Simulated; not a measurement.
Zr3N4: do the settings matter for the field gradients?

This input was run with an electronic-structure code:

```yaml
crystal:
  lattice:
    - [-3.37, 3.37, 3.37]
    - [3.37, -3.37, 3.37]
    - [3.37, 3.37, -3.37]
  atoms:
    - { symbol: Zr, position: [0.25, 0.625, 0.375] }
    - { symbol: Zr, position: [0.375, 0.25, 0.625] }
    - { symbol: Zr, position: [0.75, 0.875, 0.125] }
    - { symbol: Zr, position: [0.125, 0.75, 0.875] }
    - { symbol: Zr, position: [0.625, 0.375, 0.25] }
    - { symbol: Zr, position: [0.875, 0.125, 0.75] }
    - { symbol: "N", position: [0.126, 0.126, 0.126] }
    - { symbol: "N", position: [0.874, 0.5, 0.0] }
    - { symbol: "N", position: [0.5, 0.0, 0.374] }
    - { symbol: "N", position: [0.0, 0.874, 0.5] }
    - { symbol: "N", position: [0.374, 0.5, 0.0] }
    - { symbol: "N", position: [0.626, 0.626, 0.626] }
    - { symbol: "N", position: [0.0, 0.374, 0.5] }
    - { symbol: "N", position: [0.5, 0.0, 0.874] }
kpoints:
  mp_grid: { grid: [6, 6, 6] }
scf:
  occupations: { method: fermi_dirac, width: 0.02 }
  algorithm: density_mixing
hamiltonian:
  xc: lda
  pseudopotentials: { kind: paw }
output:
  forces: true
  stress: true
  populations: true
  efg:
    quadrupole_moments_barn: { Zr: -0.176, "N": 0.02044 }
    contact_densities: true
```

```sh
dft run input.yaml --threads 4 --pin off --max-ram 8192MiB --backend cpu --events-out ev --progress --plain --runs-dir out
```

It converged. Of its output the block on the nuclei alone is shown, without the SCF iterations, energies, forces and stress (one atom of each set):

```
--- PAW observables at the nuclei: V_zz in 10²¹ V/m², potentials from the cell's mean, atoms counted from 1 ---
  atom   1  Zr V_zz =   +14.247309   η = 0.0000   by run symmetry: allowed   C_q = -60.6317 MHz
            electrostatic potential = -5931.046109 V   contact ρ = 488377.001001 e/Å³
  atom   7  N  V_zz =    +0.861788   η = 0.0000   by run symmetry: allowed   C_q = +0.4259 MHz
            electrostatic potential = -524.098920 V   contact ρ = 1391.714085 e/Å³
```

Task: Can these gradients be trusted, and how do they compare with a run on standard settings?

Result: They agree with the standard run. Against the standard input the change is `hamiltonian.xc`: pbe → lda; `scf.algorithm`: not typed → density_mixing. A site carries the number of its first atom; V_zz in 10²¹ V/m².

```tsv
site	V_zz standard	η standard	V_zz here	η here
Zr	14.01	0.00	14.25	0.00
N	0.89	0.00	0.86	0.00
```

The largest change of V_zz is on Zr, from 14.01 to 14.25. In per cent, |V_zz| changes by +2 on Zr, -3 on N (all sites that start above 0.5). Its pressure is -5 GPa, against 8 GPa in the reference run. SCF iterations: 6 and 6.

On the reference run: The calculated pressure of 8 GPa (PBE) comes partly from the unrelaxed atoms: it is 4.2 GPa once they are relaxed in the same cell. The largest force is 0.3 eV/Å, so the atoms aren't at the calculated equilibrium and relaxing them would move these values. Without spin–orbit coupling (the program notes it for Zr) the gradients can shift by some per cent, and by up to a factor of two, as the program warns. With a gap of 0.7 eV on this mesh, small gradients can still move by 0.1 × 10²¹ V/m² or more as the k-mesh gets denser.

Time and hardware: 3 timed runs behind this (inputs of 14 atoms) needed 6.8 to 18 s of wall time each, on 4 threads of Intel Xeon Platinum 8259CL (Skylake/Cascade Lake). The hosts were shared, and the program was a development build.
